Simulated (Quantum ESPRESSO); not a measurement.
## SmO: band structure with PBEsol

SmO:

```xyz
2
Lattice="0.0000 2.5160 2.5160 2.5160 0.0000 2.5160 2.5160 2.5160 0.0000" Properties=species:S:1:pos:R:3 pbc="T T T"
Sm    0.0000    0.0000    0.0000
O     2.5160    2.5160    2.5160
```

```json
{
 "Program": "Quantum ESPRESSO 7.5",
 "Task": "band structure",
 "Functional": "PBEsol",
 "Potentials or basis": "SSSP 1.3 efficiency PBE",
 "Cutoff": "748 eV",
 "Density cutoff": "5987 eV",
 "k mesh": "9 × 9 × 9",
 "Occupations": "fermi-dirac, width 0.05 eV",
 "Spin": "collinear spin, ferromagnetic start",
 "Starting moments": "[5.0, 0.0] μB",
 "Mixing beta": "0.3",
 "Most SCF iterations": "120",
 "SCF threshold": "4e-10 Ry"
}
```

```json
{
  "Pressure": "-5.7 GPa",
  "Band gap on the k mesh": "none (metal or under the smearing width)",
  "Net moment": "5.82 μB per cell",
  "Absolute moment": "6.03 μB per cell",
  "Site moments": "Sm +5.43; O -0.09 μB",
  "Valence electrons inside the program's atomic spheres": "Sm 12.52; O 6.42"
}
```

Levels at the corners of the path, in eV from the Fermi level:
Spin up:
| point | band 12 | band 13 | band 14 | band 15 | band 16 | band 17 | band 18 | band 19 |
| --- | --- | --- | --- | --- | --- | --- | --- | --- |
| Γ | -0.16 | -0.02 | 0.33 | 0.33 | 0.33 | 1.38 | 1.38 | 1.38 |
| X | -0.29 | -0.24 | -0.02 | 0.18 | 0.18 | 3.62 | 5.86 | 6.91 |
| W | -0.28 | -0.21 | -0.09 | -0.02 | 1.88 | 1.88 | 4.43 | 6.93 |
| K | -0.27 | -0.26 | -0.02 | 0.00 | 0.74 | 3.89 | 4.65 | 5.90 |
| Γ | -0.16 | -0.02 | 0.33 | 0.33 | 0.33 | 1.38 | 1.38 | 1.38 |
| L | -0.15 | -0.10 | -0.10 | -0.03 | 2.22 | 4.42 | 4.42 | 5.31 |
| U | -0.27 | -0.26 | -0.02 | 0.00 | 0.74 | 3.89 | 4.65 | 5.90 |
| W | -0.28 | -0.21 | -0.09 | -0.02 | 1.88 | 1.88 | 4.43 | 6.93 |
| L | -0.15 | -0.10 | -0.10 | -0.03 | 2.22 | 4.42 | 4.42 | 5.31 |
| K | -0.27 | -0.26 | -0.02 | 0.00 | 0.74 | 3.89 | 4.65 | 5.90 |
| U | -0.27 | -0.26 | -0.02 | 0.00 | 0.74 | 3.89 | 4.65 | 5.90 |
| X | -0.29 | -0.24 | -0.02 | 0.18 | 0.18 | 3.62 | 5.86 | 6.91 |
Spin down:
```
point  band 5  band 6  band 7  band 8  band 9  band 10  band 11  band 12
    Γ  -17.30   -4.05   -4.05   -4.05    0.97     2.42     2.42     2.42
    X  -17.85   -3.90   -3.90   -3.84   -0.76     3.32     3.52     3.59
    W  -16.73   -5.22   -4.02   -4.02    1.90     1.90     3.53     3.53
    K  -17.03   -4.82   -4.52   -3.98    0.79     3.03     3.44     3.55
    Γ  -17.30   -4.05   -4.05   -4.05    0.97     2.42     2.42     2.42
    L  -16.07   -6.15   -5.29   -5.29    2.90     2.93     3.37     3.37
    U  -17.03   -4.82   -4.52   -3.98    0.79     3.03     3.44     3.55
    W  -16.73   -5.22   -4.02   -4.02    1.90     1.90     3.53     3.53
    L  -16.07   -6.15   -5.29   -5.29    2.90     2.93     3.37     3.37
    K  -17.03   -4.82   -4.52   -3.98    0.79     3.03     3.44     3.55
    U  -17.03   -4.82   -4.52   -3.98    0.79     3.03     3.44     3.55
    X  -17.85   -3.90   -3.90   -3.84   -0.76     3.32     3.52     3.59
```

Run time: 94 s on 2 MPI ranks on Arm Neoverse V2, with other jobs on the host, peak memory 0.48 GiB a rank.

Caveat: the potentials were made for another functional, which shifts forces and pressure; the magnetic or orbital state may not be the lowest; spin-orbit coupling is left out, which moves the levels of the heavy elements; without U or exact exchange the f levels are misplaced, which can close gaps and shift moments and volumes. With open d or f shells a metallic result of PBEsol can be an artefact of self-interaction; +U or a hybrid may open a gap.
